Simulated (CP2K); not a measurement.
Settings test, CP2K on MgZnO₂

Simulated with CP2K 2026.2. This is a test of settings. The cell began as a database structure and was relaxed with r2SCAN in plane waves (unnamed code). It may be hypothetical. All runs are without spin polarisation.

Space group R-3m (No. 166), trigonal; conventional cell a = 3.001 Å, c = 14.625 Å, 9.50 Å³ an atom. Mg has 6 O at 2.10 Å; Zn has 6 O at 2.14 Å; O has 3 Mg at 2.10 Å and 3 Zn at 2.14 Å.

The base run uses PBE in the SZV-MOLOPT-SR basis.

```
&GLOBAL
 PROJECT run
 RUN_TYPE ENERGY_FORCE
 PRINT_LEVEL LOW
&END GLOBAL
&FORCE_EVAL
 METHOD QS
 STRESS_TENSOR ANALYTICAL
 &DFT
  BASIS_SET_FILE_NAME BASIS_MOLOPT
  POTENTIAL_FILE_NAME GTH_POTENTIALS
  &QS
   EXTRAPOLATION USE_GUESS
  &END QS
  &MGRID
   CUTOFF 700
   REL_CUTOFF 50
  &END MGRID
  &XC
   &XC_FUNCTIONAL PBE
   &END XC_FUNCTIONAL
  &END XC
  &KPOINTS
   SCHEME MONKHORST-PACK 5 5 5
   SYMMETRY F
   FULL_GRID F
  &END KPOINTS
  &SCF
   ADDED_MOS 10
   EPS_SCF 1e-6
   MAX_SCF 80
   &DIAGONALIZATION
   &END DIAGONALIZATION
   &MIXING
    METHOD BROYDEN_MIXING
    ALPHA 0.3
   &END MIXING
   &SMEAR
    METHOD FERMI_DIRAC
    ELECTRONIC_TEMPERATURE [K] 232
   &END SMEAR
   &PRINT
    &ITERATION_INFO
    &END ITERATION_INFO
   &END PRINT
  &END SCF
  &PRINT
   &BAND_STRUCTURE
    FILE_NAME bands.bs
    ADDED_MOS 6
    &KPOINT_SET
     UNITS B_VECTOR
     SPECIAL_POINT 0.00000000 0.00000000 0.00000000
     NPOINTS 0
    &END KPOINT_SET
    &KPOINT_SET
     UNITS B_VECTOR
     SPECIAL_POINT 0.50000000 0.50000000 0.50000000
     NPOINTS 0
    &END KPOINT_SET
    &KPOINT_SET
     UNITS B_VECTOR
     SPECIAL_POINT 0.81228457 0.18771543 0.50000000
     NPOINTS 0
    &END KPOINT_SET
    &KPOINT_SET
     UNITS B_VECTOR
     SPECIAL_POINT 0.50000000 -0.18771543 0.18771543
     NPOINTS 0
    &END KPOINT_SET
    &KPOINT_SET
     UNITS B_VECTOR
     SPECIAL_POINT 0.50000000 0.00000000 0.00000000
     NPOINTS 0
    &END KPOINT_SET
    &KPOINT_SET
     UNITS B_VECTOR
     SPECIAL_POINT 0.34385772 -0.34385772 0.00000000
     NPOINTS 0
    &END KPOINT_SET
    &KPOINT_SET
     UNITS B_VECTOR
     SPECIAL_POINT 0.65614229 0.00000000 0.34385772
     NPOINTS 0
    &END KPOINT_SET
    &KPOINT_SET
     UNITS B_VECTOR
     SPECIAL_POINT 0.50000000 0.00000000 0.50000000
     NPOINTS 0
    &END KPOINT_SET
   &END BAND_STRUCTURE
  &END PRINT
 &END DFT
 &SUBSYS
  &CELL
   A 5.17365186 0.00000000 0.00000000
   B 4.30345989 2.87174277 0.00000000
   C 4.30345989 1.30402913 2.55859621
  &END CELL
  &COORD
   SCALED
   Mg -0.00000000 -0.00000000 -0.00000000
   Zn 0.50000000 0.50000000 0.50000000
   O 0.25225410 0.25225410 0.25225410
   O 0.74774590 0.74774590 0.74774590
  &END COORD
  &KIND Mg
   BASIS_SET SZV-MOLOPT-SR-GTH
   POTENTIAL GTH-PBE
  &END KIND
  &KIND Zn
   BASIS_SET SZV-MOLOPT-SR-GTH
   POTENTIAL GTH-PBE
  &END KIND
  &KIND O
   BASIS_SET SZV-MOLOPT-SR-GTH
   POTENTIAL GTH-PBE
  &END KIND
 &END SUBSYS
 &PRINT
  &STRESS_TENSOR
  &END STRESS_TENSOR
  &FORCES
  &END FORCES
 &END PRINT
&END FORCE_EVAL
```

Command: `cp2k.psmp -i run.inp`. It took 17 s on 2 threads of Arm Neoverse V2, with other jobs on the host, peak memory 0.54 GiB.

It converged with a gap of 1.59 eV and a pressure of 19.45 GPa (positive in compression). Pressures on CP2K's grid carry noise of some tenths of a GPa.

Each further run moved one setting: ALPHA (mixing weight); KPOINTS (Monkhorst-Pack mesh); REL_CUTOFF (grid cutoff relative to the Gaussians, in Ry); EPS_SCF (SCF threshold); ELECTRONIC_TEMPERATURE (smearing temperature in K). Changes are from the base run, which isn't itself converged in every setting; energies of another Hamiltonian, functional, basis or charge aren't compared, and those at a high electronic temperature are mostly its entropy term. CP2K's gap is over the listed points.

```json
{"setting": "ALPHA = 0.05", "how it ended": "converged", "gap change (eV)": "0.00", "energy change (meV/atom)": "0.0", "pressure change (GPa)": "0.00", "time (s)": "24"}
{"setting": "KPOINTS = 4x4x4", "how it ended": "converged", "gap change (eV)": "-0.01", "energy change (meV/atom)": "6.9", "pressure change (GPa)": "-0.04", "time (s)": "17"}
{"setting": "REL_CUTOFF = 80", "how it ended": "converged", "gap change (eV)": "0.00", "energy change (meV/atom)": "0.0", "pressure change (GPa)": "0.00", "time (s)": "23"}
{"setting": "EPS_SCF = 1e-4", "how it ended": "converged", "gap change (eV)": "0.00", "energy change (meV/atom)": "0.0", "pressure change (GPa)": "0.00", "time (s)": "14"}
{"setting": "KPOINTS = 2x2x2", "how it ended": "converged", "gap change (eV)": "-0.24", "energy change (meV/atom)": "347.0", "pressure change (GPa)": "2.02", "time (s)": "15"}
{"setting": "ELECTRONIC_TEMPERATURE = 20000 (poor on purpose)", "how it ended": "converged", "gap change (eV)": "0.23", "energy change (meV/atom)": "-510.1", "pressure change (GPa)": "21.45", "time (s)": "22"}
```

ALPHA = 0.05 changes nothing that matters here. REL_CUTOFF = 80 changes nothing that matters here. EPS_SCF = 1e-4 changes nothing that matters here.
